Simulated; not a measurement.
Geometry optimisation: input, command and trajectory.

```yaml
crystal:
  lattice:
    - [1.5273831876, -5.048555729, 0.0]
    - [1.5273831876, 5.048555729, 0.0]
    - [0.0, 0.0, 7.1050840223]
  atoms:
    - { symbol: Na, position: [0.2485129358, 0.7514870642, 0.25] }
    - { symbol: Na, position: [0.7514870642, 0.2485129358, 0.75] }
    - { symbol: Ir, position: [0.5, 0.5, 0.5] }
    - { symbol: Ir, position: [0.5, 0.5, 0.0] }
    - { symbol: O, position: [0.5729292106, 0.4270707894, 0.25] }
    - { symbol: O, position: [0.4270707894, 0.5729292106, 0.75] }
    - { symbol: O, position: [0.8848746586, 0.1151253414, 0.4425264035] }
    - { symbol: O, position: [0.1151253414, 0.8848746586, 0.5574735965] }
    - { symbol: O, position: [0.8848746586, 0.1151253414, 0.0574735965] }
    - { symbol: O, position: [0.1151253414, 0.8848746586, 0.9425264035] }
basis:
  ecutwfc: 420
kpoints:
  mp_grid: { grid: [12, 12, 6] }
hamiltonian:
  xc: pbe
scf:
  occupations: { method: gaussian, width: 0.1 }
output:
  forces: true
  stress: true
  eigenvalues: true
relax:
  adjacent_minimum: "off"
  f_tol: 0.01
  max_steps: 30
  cell: { stress_tol: 0.1, fix: [volume] }
```

```bash
dft run input.yaml --threads 2 --pin off --max-ram 5120MiB --backend cpu --events-out ev --progress --plain --runs-dir out
```

These are results of DFT PBE, scalar-relativistic, plane waves, PAW, not measurements.

The volume is held at 0.94 times that of the relaxed cell.

Of 6 frames 5 are shown, positions in Å and forces in eV/Å; the SCF threshold varies from step to step. Steps run on the plane waves of an earlier cell, with a Pulay correction in the pressure. The basis is chosen afresh for the last frame, the zero of the energies, and at times for earlier ones too; energy and pressure step there, also at an unchanged geometry.

```xyz
10
Lattice="1.5274 -5.0486 0.0000 1.5274 5.0486 0.0000 0.0000 0.0000 7.1051" Properties=species:S:1:pos:R:3:forces:R:3 pbc="T T T" step=1 free_energy_over_end_meV_per_atom=3.38 pressure_GPa=9.45
Na    1.5274    2.5393    1.7763    0.0000   -0.0210    0.0000
Na    1.5274   -2.5393    5.3288    0.0000    0.0210    0.0000
Ir    1.5274    0.0000    3.5525    0.0000    0.0000    0.0000
Ir    1.5274    0.0000    0.0000    0.0000    0.0000    0.0000
O     1.5274   -0.7364    1.7763    0.0000   -0.2802    0.0000
O     1.5274    0.7364    5.3288    0.0000    0.2802    0.0000
O     1.5274   -3.8861    3.1442    0.0000    0.4481   -0.1521
O     1.5274    3.8861    3.9609    0.0000   -0.4481    0.1521
O     1.5274   -3.8861    0.4084    0.0000    0.4481    0.1521
O     1.5274    3.8861    6.6967    0.0000   -0.4481   -0.1521
10
Lattice="1.5367 -4.9931 0.0000 1.5367 4.9931 0.0000 0.0000 0.0000 7.1405" Properties=species:S:1:pos:R:3:forces:R:3 pbc="T T T" step=2 free_energy_over_end_meV_per_atom=0.17 pressure_GPa=6.76
Na    1.5367    2.5040    1.7851    0.0000    0.0029    0.0000
Na    1.5367   -2.5040    5.3553    0.0000   -0.0029    0.0000
Ir    1.5367    0.0000    3.5702    0.0000    0.0000    0.0000
Ir    1.5367    0.0000    0.0000    0.0000    0.0000    0.0000
O     1.5367   -0.7385    1.7851    0.0000   -0.0481    0.0000
O     1.5367    0.7385    5.3553    0.0000    0.0481    0.0000
O     1.5367   -3.8225    3.1604    0.0000    0.0920   -0.0504
O     1.5367    3.8225    3.9801    0.0000   -0.0920    0.0504
O     1.5367   -3.8225    0.4099    0.0000    0.0920    0.0504
O     1.5367    3.8225    6.7306    0.0000   -0.0920   -0.0504
10
Lattice="1.5347 -4.9957 0.0000 1.5347 4.9957 0.0000 0.0000 0.0000 7.1458" Properties=species:S:1:pos:R:3:forces:R:3 pbc="T T T" step=3 free_energy_over_end_meV_per_atom=0.04 pressure_GPa=6.32
Na    1.5347    2.5073    1.7865    0.0000   -0.0045    0.0000
Na    1.5347   -2.5073    5.3594    0.0000    0.0045    0.0000
Ir    1.5347    0.0000    3.5729    0.0000    0.0000    0.0000
Ir    1.5347    0.0000    0.0000    0.0000    0.0000    0.0000
O     1.5347   -0.7402    1.7865    0.0000   -0.0098    0.0000
O     1.5347    0.7402    5.3594    0.0000    0.0098    0.0000
O     1.5347   -3.8198    3.1590    0.0000   -0.0023   -0.0054
O     1.5347    3.8198    3.9868    0.0000    0.0023    0.0054
O     1.5347   -3.8198    0.4139    0.0000   -0.0023    0.0054
O     1.5347    3.8198    6.7319    0.0000    0.0023   -0.0054
10
Lattice="1.5347 -4.9957 0.0000 1.5347 4.9957 0.0000 0.0000 0.0000 7.1458" Properties=species:S:1:pos:R:3:forces:R:3 pbc="T T T" step=4 free_energy_over_end_meV_per_atom=0.01 pressure_GPa=6.32
Na    1.5347    2.5073    1.7865    0.0000   -0.0044    0.0000
Na    1.5347   -2.5073    5.3594    0.0000    0.0044    0.0000
Ir    1.5347    0.0000    3.5729    0.0000    0.0000    0.0000
Ir    1.5347    0.0000    0.0000    0.0000    0.0000    0.0000
O     1.5347   -0.7402    1.7865    0.0000   -0.0099    0.0000
O     1.5347    0.7402    5.3594    0.0000    0.0099    0.0000
O     1.5347   -3.8198    3.1590    0.0000   -0.0023   -0.0053
O     1.5347    3.8198    3.9868    0.0000    0.0023    0.0053
O     1.5347   -3.8198    0.4139    0.0000   -0.0023    0.0053
O     1.5347    3.8198    6.7319    0.0000    0.0023   -0.0053
10
Lattice="1.5356 -4.9959 0.0000 1.5356 4.9959 0.0000 0.0000 0.0000 7.1415" Properties=species:S:1:pos:R:3:forces:R:3 pbc="T T T" step=6 free_energy_over_end_meV_per_atom=0.00 pressure_GPa=6.27
Na    1.5356    2.5061    1.7854    0.0000   -0.0020    0.0000
Na    1.5356   -2.5061    5.3561    0.0000    0.0020    0.0000
Ir    1.5356    0.0000    3.5708    0.0000    0.0000    0.0000
Ir    1.5356    0.0000    0.0000    0.0000    0.0000    0.0000
O     1.5356   -0.7440    1.7854    0.0000    0.0045    0.0000
O     1.5356    0.7440    5.3561    0.0000   -0.0045    0.0000
O     1.5356   -3.8214    3.1554    0.0000   -0.0033   -0.0020
O     1.5356    3.8214    3.9861    0.0000    0.0033    0.0020
O     1.5356   -3.8214    0.4154    0.0000   -0.0033    0.0020
O     1.5356    3.8214    6.7262    0.0000    0.0033   -0.0020
```

Time: 2.9 min on 2 threads of Arm Neoverse V1, on a shared host, peak memory 0.93 GiB.

Spin–orbit coupling is left out, which can shift energies with elements as heavy as these. Spin polarisation was left out, and a magnetic state may lie lower.